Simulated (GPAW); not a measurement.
The system is CuI.

```xyz
4
Lattice="4.3100 0.0000 0.0000 -2.1550 3.7326 0.0000 0.0000 0.0000 7.0900" Properties=species:S:1:pos:R:3 pbc="T T T"
I     2.1550    1.2442    6.2747
I     0.0000    2.4884    2.7296
Cu    2.1550    1.2442    3.5450
Cu    0.0000    2.4884    0.0000
```

Measurements of this composition are mostly on another form, of space group No. 216.

Program: GPAW 26.7.0. Alike in all runs: no spin polarisation; cell as given; cutoff (eV) 600; smearing fermi-dirac 0.05 eV.

Problem. Order these runs on this cell by their band gap on the k mesh, lowest first.
A. level LDA; potentials or basis the program's PAW data sets (release 1.2.1) made for this functional, pw; k mesh 6 × 6 × 3; band path GMKGALHA,LM,KH; band points 60
B. level r2SCAN; potentials or basis GPAW PAW data sets (gpaw-data 1.2.1), pw; k mesh 6 × 6 × 3; band path GMKGALHA,LM,KH; band points 60
C. level TB-mBJ; potentials or basis GPAW PAW data sets for LDA (gpaw-data 1.2.1), pw; k mesh 6 × 6 × 4

Solution. A (0.94 eV), B (1.58 eV), C (2.15 eV).

Caveats: spin-orbit coupling is left out, which moves the levels of the heavy elements; a model potential gives levels but no total energy (some runs).

Runs at the PBE level aren't shown here.

Wall time of the runs with 4 atoms in the input: LDA band structure, 90 s on one thread of AMD EPYC 7R43 (Zen 3); TB-mBJ single point, 11 min on one thread of AMD EPYC 7571; r2SCAN band structure, 15 min on one thread of AMD EPYC 7571. The times give a sense of scale, and aren't a controlled comparison. The hosts were shared with other jobs.
